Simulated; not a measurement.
**H₂O on several surfaces: where does it stick?**

Plane-wave DFT, PBE+D3(BJ), scalar-relativistic PAW potentials, cutoff 420 eV, no spin-orbit coupling; no spin polarisation. One H₂O on the relaxed slab of each surface, relaxed from 2 to 3 starts; the lowest end is kept. E_ads counts from the clean slab and the free molecule, negative is bound, no zero-point or thermal terms.

| surface | area per molecule (Å²) | slab thickness (Å) |
| --- | --- | --- |
| SnS (Cmcm)(010), top plane Sn | 66 | 8.6 |
| Rh (Fm-3m)(111), top plane Rh | 25 | 4.4 |
| ZnO (P6_3mc)(100), top plane ZnO closed with OH | 34 | 6.6 |
| TiC (Fm-3m)(111), top plane Ti | 32 | 6.2 |

Question: Order the surfaces by binding, and say what becomes of the molecule.

Answer:
```tsv
surface	E_ads (eV)	ends as	lowest atom over the slab (Å)
TiC (Fm-3m)(111), top plane Ti	-1.11	one piece	1.66
ZnO (P6_3mc)(100), top plane ZnO closed with OH	-0.69	one piece	0.55
Rh (Fm-3m)(111), top plane Rh	-0.54	one piece	2.33
SnS (Cmcm)(010), top plane Sn	-0.25	one piece	2.00
```

Question: What does that mean for selective growth or etching at 500 K?

Answer: Where it stays in one piece the residence time is τ = 10⁻¹³ s × exp(−E_ads/k_BT): TiC (Fm-3m)(111), top plane Ti 10^-2 s, ZnO (P6_3mc)(100), top plane ZnO closed with OH 10^-6 s, Rh (Fm-3m)(111), top plane Rh 10^-8 s, SnS (Cmcm)(010), top plane Sn 10^-10 s. The spread of 0.86 eV between the strongest and the weakest surface is 20 k_BT, which favours TiC (Fm-3m)(111), top plane Ti. Selectivity in a process also hangs on barriers, coverage, defects and the groups that really cover the surface; few starts were tried, so lower ends can exist.

Slabs are thin, meshes coarse (errors of a tenth or two of an eV), and their faces ideal or simply closed, not reconstructed as in a reactor.

Cost: about 420 core-minutes for the runs cited, on Intel Xeon 6975P-C (Granite Rapids), Intel Xeon Platinum 8259CL (Skylake/Cascade Lake), Arm Neoverse V2 (shared hosts).